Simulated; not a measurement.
# VRu: the effect of functional

Crystal: VRu.

```
Ru V
1.0
     2.99000    0.00000    0.00000
     0.00000    2.99000    0.00000
     0.00000    0.00000    2.99000
Ru V
1 1
Direct
  0.00000 0.00000 0.00000
  0.50000 0.50000 0.50000
```

Alike in all runs:

* Program: an electronic-structure code
* Task: band structure
* Potentials or basis: built-in PAW
* k mesh: 7 × 7 × 7
* Occupations: fermi-dirac, width 0.05 eV
* Spin: collinear spin, ferromagnetic start
* Starting moments: [1.0, 2.0] μB

```tsv
functional	cutoff	pressure (GPa)
LDA	420 eV (not typed: the program's choice for these potentials)	-11.3
PBEsol	420 eV (not typed: the program's choice for these potentials)	-5.2
RPBE	420 eV (not typed: the program's choice for these potentials)	8.2
revPBE	420 eV (not typed: the program's choice for these potentials)	7.0
BLYP	420 eV (not typed: the program's choice for these potentials)	?
r2SCAN	500 eV (not typed: the program's choice for these potentials)	1.3
```

**Question.** What does the run with functional BLYP give?

**Answer.** Pressure 13.4 GPa.

Caveats: the PAW data sets come from PBE, with cores solved anew for the run's functional, which leaves a small shift of forces and pressure; the starting moments weren't kept; the magnetic or orbital state may not be the lowest (some runs).

Runs at the PBE level aren't shown here.

Wall-clock times with 2 atoms in the input: LDA band structure, 2.6 s; PBEsol band structure, 3.5 s; BLYP band structure, 3.6 s; revPBE band structure, 4.3 s; RPBE band structure, 4.5 s; r2SCAN band structure, 7.7 s. They ran on 2 threads of Arm Neoverse V2. The times give a sense of scale, and aren't a controlled comparison. The hosts were shared with other jobs. The program was a development build.
